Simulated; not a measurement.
A plane-wave DFT run (scalar-relativistic PAW potentials unless the input names others): input and command.

```yaml
crystal:
  lattice:
    - [0.0, 5.4887124592, 5.4887124592]
    - [5.4887124592, 0.0, 5.4887124592]
    - [5.4887124592, 5.4887124592, 0.0]
  atoms:
    - { symbol: Cs, position: [0.25, 0.25, 0.25] }
    - { symbol: Cs, position: [0.75, 0.75, 0.75] }
    - { symbol: Ta, position: [0.0, 0.0, 0.0] }
    - { symbol: Cl, position: [0.7788617023, 0.2211382977, 0.2211382977] }
    - { symbol: Cl, position: [0.2211382977, 0.7788617023, 0.2211382977] }
    - { symbol: Cl, position: [0.2211382977, 0.7788617023, 0.7788617023] }
    - { symbol: Cl, position: [0.7788617023, 0.2211382977, 0.7788617023] }
    - { symbol: Cl, position: [0.2211382977, 0.2211382977, 0.7788617023] }
    - { symbol: Cl, position: [0.7788617023, 0.7788617023, 0.2211382977] }
basis:
  ecutwfc: 420
kpoints:
  mp_grid: { grid: [6, 6, 6] }
hamiltonian:
  xc: pbe
scf:
  occupations: { method: gaussian, width: 0.1 }
  n_extra_bands: 8
output:
  forces: true
  eigenvalues: true
  stress: true
```

```bash
dft run input.yaml --threads 2 --pin off --max-ram 5120MiB --backend cpu --events-out ev --progress --plain --runs-dir out
```

Abridged log:
```
Basis set: ecut = 420 eV, 6423 PW (Γ), exchange–correlation on 108×108×108 points (8 copies of the dense FFT grid, shifted against one another)
Bands: 45, of which v1, the nominal top of the filled ones, is band 37 counted from 1 (36 counted from 0)
Symmetry: 48 space group operations
k-points: 16 of 216
SCF iter   1: F=—  HF=-27765.777911 eV  |F-HF|=—  |Δ(HF+E_count)|=         —  Δρ=8.00e-4  dr2=6.80e-3  ethr=1.77e-3  ⟨swp⟩=10.6  Hψ=3491  notcnv=0
SCF iter   2: F=—  HF=-27765.777699 eV  |F-HF|=—  |Δ(HF+E_count)|=   2.12e-4  Δρ=6.65e-4  dr2=2.22e-3  ethr=9.32e-6  ⟨swp⟩=2.1  Hψ=1467  notcnv=0  defer=1
SCF iter   3: F=—  HF=-27765.777498 eV  |F-HF|=—  |Δ(HF+E_count)|=   2.01e-4  Δρ=4.27e-4  dr2=1.99e-3  ethr=3.04e-6  ⟨swp⟩=2.0  Hψ=1188  notcnv=0  defer=1
SCF iter   4: F=—  HF=-27765.777253 eV  |F-HF|=—  |Δ(HF+E_count)|=   2.45e-4  Δρ=3.34e-4  dr2=9.27e-4  ethr=2.72e-6  ⟨swp⟩=1.2  Hψ=699  notcnv=0  defer=1
SCF iter   5: F=—  HF=-27765.777106 eV  |F-HF|=—  |Δ(HF+E_count)|=   1.47e-4  Δρ=1.72e-4  dr2=1.69e-4  ethr=1.27e-6  ⟨swp⟩=2.1  Hψ=989  notcnv=0  defer=1
SCF iter   6: F=—  HF=-27765.777105 eV  |F-HF|=—  |Δ(HF+E_count)|=   8.84e-7  Δρ=3.86e-5  dr2=7.17e-6  ethr=2.32e-7  ⟨swp⟩=2.0  Hψ=1011  notcnv=0  defer=1
SCF iter   7: F=—  HF=-27765.777027 eV  |F-HF|=—  |Δ(HF+E_count)|=   7.78e-5  Δρ=6.16e-6  dr2=1.26e-7  ethr=9.83e-9  ⟨swp⟩=2.0  Hψ=1212  notcnv=0  defer=1
SCF iter   8: F=-27765.777027 eV  HF=-27765.777027 eV  |F-HF|=5.16e-9  |Δ(HF+E_count)|=   2.55e-8  Δρ=1.15e-6  dr2=8.07e-9  ethr=1.37e-10  ⟨swp⟩=11.7  Hψ=3271  notcnv=0
SCF 1 converged in 8 iterations: F = -27765.777027 eV  dr2 = 8.07e-9
SCF converged after 8 iterations
Free energy (F): -27765.777027 eV
Harris-Foulkes:  -27765.777027 eV  (|F-HF|=5.16e-9)
Internal energy: -27765.701561 eV  (E = F + TS)
E sigma→0 (E₀):  -27765.739294 eV
Entropy (-TS):   -0.075465 eV (-8.385 meV/atom)
Fermi energy:    4.545410 eV
--- Forces (eV/Å), atoms counted from 1 ---
  atom   1  Cs     0.00000000     0.00000000     0.00000000
  atom   2  Cs     0.00000000     0.00000000     0.00000000
  atom   3  Ta     0.00000000     0.00000000     0.00000000
  atom   4  Cl     0.00871224     0.00000000     0.00000000
  atom   5  Cl     0.00000000     0.00871224     0.00000000
  atom   6  Cl    -0.00871224     0.00000000     0.00000000
  atom   7  Cl     0.00000000    -0.00871224     0.00000000
  atom   8  Cl     0.00000000     0.00000000     0.00871224
  atom   9  Cl     0.00000000     0.00000000    -0.00871224
--- Stress (GPa, compression-positive) ---
       -0.575028       0.000000       0.000000
        0.000000      -0.575028       0.000000
        0.000000       0.000000      -0.575028
  P = ⅓ Tr σ = -0.5750 GPa (-5.750 kbar)
```

Apart from outputs and the relaxation, which only the reference makes, the input differs from a reference run on usual settings in scf.n_extra_bands: not typed → 8. The reference, at the same geometry, ended its own course with pressure -0.57 GPa, largest force 0.009 eV/Å, no gap on the mesh. This run converged in 8 SCF iterations with an energy at zero smearing within 0.01 meV/atom of the reference's, pressure -0.58 GPa, largest force 0.009 eV/Å, no gap on the mesh.

The run took 9.7 s on 2 threads of Arm Neoverse V1 (shared host), peak memory 0.68 GiB.